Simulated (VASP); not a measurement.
Set up this calculation in VASP 6.6.1, as the native input.

```
Task                   : single point
Functional             : PBE
Potentials or basis    : VASP PAW PBE potentials, release 64 (Cu, Ni)
Cutoff                 : 520 eV
k mesh                 : 12 × 12 × 12
Occupations            : fermi-dirac, width 0.05 eV
Spin                   : collinear spin, ferromagnetic start
Starting moments       : [0.6, 1.0] μB
Further INCAR settings : ALGO = Normal; EDIFF = 1e-07; NBANDS = 22
```

The structure of CuNi lies in POSCAR:

```
CuNi
1.0
    1.2389857026      0.7153287289      4.0715166638
   -1.2389857026      0.7153287289      4.0715166638
    0.0000000000     -1.4306574578      4.0715166638
Cu Ni
1 1
Direct
    0.0000000000      0.0000000000      0.0000000000
    0.5000000000      0.5000000000      0.5000000000
```

The cell comes from a database or a generator and needn't be the stable form of this composition.

The input as run:

INCAR

```
SYSTEM = CuNi
PREC     = Accurate       ! precision mode
ENCUT    = 520            ! plane-wave cutoff, eV
EDIFF    = 1E-7           ! SCF threshold, eV
ISMEAR   = -1             ! smearing method
SIGMA    = 0.05           ! smearing width, eV
LREAL    = .False.        ! projectors in reciprocal space
LASPH    = .True.         ! aspherical terms in the spheres
NELM     = 150            ! most SCF steps
ALGO     = Normal         ! electronic algorithm
ISIF     = 2              ! what is computed and relaxed
LWAVE    = .False.        ! write WAVECAR
LCHARG   = .True.         ! write CHGCAR
ISPIN    = 2              ! spin polarisation
MAGMOM   = 0.6 1          ! initial moments
LORBIT   = 11             ! projections on sites
LMAXMIX  = 4              ! l up to which the mixer works
GGA      = PE             ! functional
LELF     = .True.         ! ELF
LVHAR    = .True.       
NBANDS   = 22             ! bands
```

KPOINTS

```
Automatic mesh
0
Gamma
  12 12 12
  0 0 0
```

Potentials or basis: VASP PAW PBE potentials, release 64 (Cu, Ni).

Run with:

```console
$ cat potpaw_PBE.64/Cu/POTCAR potpaw_PBE.64/Ni/POTCAR > POTCAR
$ mpirun -np 1 vasp_std > vasp.out
```

Results of the run:

```json
{"Pressure": "8.7 GPa", "Band gap on the k mesh": "none (metal or under the smearing width)", "Net moment": "0.00 μB per cell", "Valence electrons inside the program's atomic spheres": "Cu 10.10; Ni 9.35"}
```

Wall time 7 min on 1 thread of Intel(R) Xeon(R) Platinum 8488C (Sapphire Rapids), with other jobs on the host, peak memory 0.3 GiB.
